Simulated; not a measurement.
**Equation of state of Ba$_{2}$N from a dense series**

```
CELL_PARAMETERS angstrom
1.99540 1.15204 7.35967
-1.99540 1.15204 7.35967
0.00000 -2.30409 7.35967
ATOMIC_POSITIONS crystal
Ba 0.26690 0.26690 0.26690
Ba 0.73310 0.73310 0.73310
N 0.00000 0.00000 0.00000
```

Atoms are numbered in the order listed.

The cell is COD entry 1535917, as deposited and not checked against the literature; nothing was relaxed.

Spin–orbit coupling is left out, though it moves levels of the heavy atoms by tenths of an eV or more.

Computed with DFT, LDA, all-electron LAPW, scalar-relativistic.

Settings: a Γ-centred 9×9×9 k mesh, Fermi–Dirac smearing of 0.02 eV, basis error target 1 meV/atom, no spin polarisation.

The cell is scaled evenly. Fractional coordinates are held (clamped ions).

```tsv
V (Å³/atom)	P (GPa)
31.806	0.08
33.160	-1.29
33.498	-1.60
33.837	-1.91
34.175	-2.21
34.513	-2.49
35.190	-3.02
35.867	-3.50
```

(1) Fit a third-order Birch–Murnaghan curve to the pressures.

(2) Predict the pressure at the withheld volume, 32.483 Å³/atom.

## Answers

(1) P = (3B0/2)(y^(7/2) − y^(5/2))[1 + (3/4)(B0′ − 4)(y − 1)] with y = (V0/V)^(2/3) fits within 0.01 GPa for V0 = 31.883 Å³/atom, B0 = 34.6 GPa and B0′ = 2.43.

(2) There y = 0.9876, so the fit gives -0.63 GPa; the run gave -0.64 GPa.

Timing: 9 timed runs behind this (inputs of 3 atoms) took 42 to 70 s of wall time each (median 55 s), on one thread of Arm Neoverse V2 or Intel Xeon Platinum 8488C (Sapphire Rapids). Launch command: `dft run input.yaml --threads 1 --pin off --max-ram 4096MiB --backend cpu --events-out ev --progress --plain --runs-dir out`. The hosts were shared, and the program was a development build.
